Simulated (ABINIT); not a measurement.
Here is an ABINIT 10.8.3 (patched build) calculation.

The input run.abi:

```
pp_dirpath "./"
pseudos "Sn.GGA_PBE-JTH.xml, S.GGA_PBE-JTH.xml"

acell 11.5333804718 11.5333804718 7.8933860226
rprim
     0.3398216154    -0.9404899094     0.0000000000
     0.3398216154     0.9404899094     0.0000000000
     0.0000000000     0.0000000000     1.0000000000
ntypat 2
znucl 50 16
natom 4
typat 1 1 2 2
xred
     0.1282810000     0.8852540000     0.7494370000
     0.8740710000     0.1100710000     0.2550750000
     0.3538710000     0.6596600000     0.7492820000
     0.6523170000     0.3539760000     0.2514830000
chkprim 0
chksymtnons 0
tolsym 1.0e-6

ecut 22.0
pawecutdg 44.0

kptopt 1
ngkpt 7 7 7
nshiftk 1
shiftk 0.0 0.0 0.0

ixc 11

nband 24
occopt 3
tsmear 0.05 eV

nstep 100
tolvrs 1.0e-9

iomode 3
prtwf 0
prtden 0
prteig 0
prtebands 0
```

Potentials or basis: JTH PAW PBE v2.0.

The run is started by

```console
$ abinit run.abi > log 2>&1
```

Question: What does it give for the band gap on the k mesh?

Answer: 0.83 eV, indirect (least direct gap 0.97 eV).

Question: Estimate the largest force.

Answer: 0.564 eV/Å.

Forces in eV/Å, atoms in the order of the input:
```
Sn   0.014 -0.273  0.006
Sn  -0.038  0.563  0.012
S    0.010 -0.124 -0.001
S    0.013 -0.166 -0.018
```

Caveat: spin-orbit coupling is left out, which moves the levels of the heavy elements; an odd mesh through Γ misses points on the zone boundary, where band edges often lie; the cell was measured hot, at 905 K.

Cost: the PBE single point behind this (4 atoms in its input) took 11 min on one thread of Arm Neoverse V1. The host was shared, so the time is rough.
